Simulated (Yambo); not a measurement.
**HfS2: optical spectrum with PBE**

**Measured values to compare with.**

“Stress-Tuned Optical Transitions in Layered 1T-MX2 (M= Hf, Zr, Sn; X= S, Se) Crystals”, 2022, arxiv:2210.12074 quotes, for a bulk crystal of HfS2: band gap 1.96 eV (indirect).

Crystal: HfS2.

```
Hf S
1.0
     3.63966    0.00000    0.00000
    -1.81983    3.15204    0.00000
     0.00000    0.00000    6.05556
Hf S
1 2
Direct
  0.00000 0.00000 0.00000
  0.33333 0.66667 0.23605
  0.66667 0.33333 0.76395
```

The cell is a database's computed one.

```
Program                             : Yambo 5.3.0
Task                                : optical spectrum
Functional                          : PBE
Potentials or basis                 : PseudoDojo 0.4.1 SR PBE standard
Cutoff                              : 789 eV
Density cutoff                      : 3157 eV
k mesh                              : 12 × 12 × 8
Occupations                         : fixed
Spin                                : no spin polarisation
k mesh of the self-consistent run   : 12 × 12 × 8
Direction of the field or of q to 0 : z
Broadening                          : 0.1 eV
Kernel                              : Hartree (RPA with local fields)
Top of the energy range             : 20 eV
Energy points                       : 200
Correction of the levels            : none
Bands in the response               : 37
Cutoff of the response matrix       : 3 Ry
```

```json
{
 "Band gap on the k mesh, mean-field level": "1.22 eV, indirect (least direct gap 1.96 eV)",
 "Absorption peak": "9.95 eV",
 "Electronic dielectric constant along the field": "4.21",
 "Electronic dielectric constant along the field, independent particles": "6.98"
}
```

Dielectric function (along the field direction of the input):
```csv
energy (eV),real part,imaginary part
0.30,4.22,0.05
0.80,4.31,0.06
1.31,4.51,0.09
1.81,5.09,0.29
2.31,4.96,1.85
2.81,4.22,1.24
3.32,3.45,1.69
3.82,4.12,1.44
4.32,3.53,1.07
4.82,4.16,1.18
5.33,4.39,1.86
5.83,4.10,1.96
6.33,3.76,1.97
6.83,4.35,2.25
7.34,4.58,2.51
7.84,3.99,4.05
8.34,3.59,3.86
8.84,2.63,3.92
9.35,3.03,4.30
9.85,2.11,5.89
10.35,0.55,4.39
10.85,-0.23,4.22
11.36,-0.82,3.63
11.86,-0.90,2.36
12.36,-0.18,1.79
12.86,0.14,1.65
13.37,0.31,1.62
13.87,0.54,2.15
14.37,0.06,1.95
14.87,0.08,1.66
15.38,-0.07,1.87
15.88,-0.21,1.48
16.38,-0.14,1.31
16.88,0.03,1.24
17.39,-0.07,1.36
17.89,-0.18,0.98
18.39,-0.19,0.91
18.89,-0.11,0.82
19.40,-0.10,0.75
20.00,-0.01,0.56
```

It took 5.7 min on 1 thread of Arm Neoverse V2, with other jobs on the host.

Measured gap of HfS2: 1.96 eV (indirect; quoted in “Stress-Tuned Optical Transitions in Layered 1T-MX2 (M= Hf, Zr, Sn; X= S, Se) Crystals”, 2022, arxiv:2210.12074). This calculation gives 1.22 eV (-0.74 eV). Spin-orbit coupling on Hf is left out. The value is that of PBE on a finite k mesh, which can miss the band edges, without temperature or zero-point motion. Semilocal functionals fall short of measured gaps as a rule. The cell is a database's relaxed one, not the measured one, which moves gaps too.

Caveat: these spectra lack excitons; spin-orbit coupling is left out, which moves the levels of the heavy elements.
